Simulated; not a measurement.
## LaYO₃, one structure, two calculations

Cell: a Materials Project structure (computed, not necessarily an observed phase).

Space group Pnma (No. 62); a = 6.1236, b = 8.6109, c = 5.9159 Å.

| site | Wyckoff | site symmetry | x | y | z |
| --- | --- | --- | --- | --- | --- |
| La | 4c | .m. | 0.4523 | 0.2500 | 0.9841 |
| Y | 4a | -1 | 0.0000 | 0.0000 | 0.0000 |
| O9 | 8d | 1 | 0.1930 | 0.0709 | 0.6911 |
| O17 | 4c | .m. | 0.0627 | 0.2500 | 0.1327 |

One atom of each set is listed.

First run. Computed with an electronic-structure code: DFT, PBE, plane waves and PAW, scalar-relativistic, 420 eV cutoff, Γ-centred 4×3×4 k-points, Fermi–Dirac smearing 0.02 eV.

```json
{"site": "La", "V_zz (10²¹ V/m²)": "-16.20", "η": "0.59"}
{"site": "Y", "V_zz (10²¹ V/m²)": "4.36", "η": "0.59"}
{"site": "O9", "V_zz (10²¹ V/m²)": "2.44", "η": "0.15"}
{"site": "O17", "V_zz (10²¹ V/m²)": "-0.45", "η": "0.82"}
```

Second run. The same atoms and settings, except that the cutoff is 300 eV.

(1) What does the second run give?

Answers

(1) 

| site | V_zz | η | change of V_zz |
| --- | --- | --- | --- |
| La | -15.99 | 0.60 | +0.21 |
| Y | 4.26 | 0.59 | -0.10 |
| O9 | 2.36 | 0.15 | -0.08 |
| O17 | -0.43 | 0.91 | +0.02 |

The largest change of V_zz is on La, from -16.20 to -15.99. In per cent, |V_zz| changes by -1 on La, -2 on Y, -4 on O (all sites that start above 0.5).

Without spin–orbit coupling (the program notes it for La and Y) the gradients can shift by some per cent, and by up to a factor of two, as the program warns.

Of two timed runs behind this (inputs of 20 atoms), the shorter took 38 s of wall time and the longer 63 s, on one thread of Intel Xeon Platinum 8488C (Sapphire Rapids). Launch command: `dft run input.yaml --threads 1 --pin off --max-ram 2560MiB --backend cpu --events-out ev --progress --plain --runs-dir out`. The hosts were shared with other jobs. The program was a development build.
